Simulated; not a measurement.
Runs of the program on MgSe. It takes space group Fm-3m (No. 225, cubic). The conventional cell has a = 5.451 Å, b = 5.451 Å, c = 5.451 Å, α = 90.00°, β = 90.00°, γ = 90.00°. Se (site symmetry m-3m) has 6 Mg at 2.73 Å as nearest neighbours. Around Mg (site symmetry m-3m) lie 6 Se at 2.73 Å.

```tsv
task	level	potentials or basis	spin	k mesh	cutoff (eV)	smearing	gap on the mesh (eV)	pressure (GPa)
elastic constants	PBEsol+D4	all-electron LAPW, scalar-relativistic	off	6 × 6 × 6	209	tetrahedron	1.77	-1.3
single point	PBEsol	all-electron LAPW, scalar-relativistic	off	8 × 8 × 8	192	gaussian 0.1 eV	1.77	-0.1
single point	PBEsol	all-electron LAPW, scalar-relativistic	off	8 × 8 × 8	192	gaussian 0.02 eV	1.77	-0.1
density of states	BLYP+D3(BJ)	all-electron LAPW, relativistic spinors	SOC, no magnetisation	6 × 6 × 6	192	gaussian 0.1 eV	(a)	-2.3
```

Alike in all rows: cell as given; basis error allowed 0.001 eV/atom.

Question: Fill in the values left out.

Answer: (a) 1.74.

Caveats: with tetrahedron occupations forces and stress needn't match the slope of the energy (some runs).

A k mesh can miss the band edges, and rows without SOC leave out spin-orbit coupling on Se.

Runs at the PBE level aren't shown here.

Run times: 4 timed runs behind this (inputs of 2 atoms) needed 3.7 to 23 s of wall time each, on one thread of Arm Neoverse V2. Among them: PBEsol single point (2 runs), 3.7 to 3.8 s each; PBEsol+D4 elastic-constant run, 23 s. The times give a sense of scale, and aren't a controlled comparison. The hosts were shared with other jobs. The program was a development build.
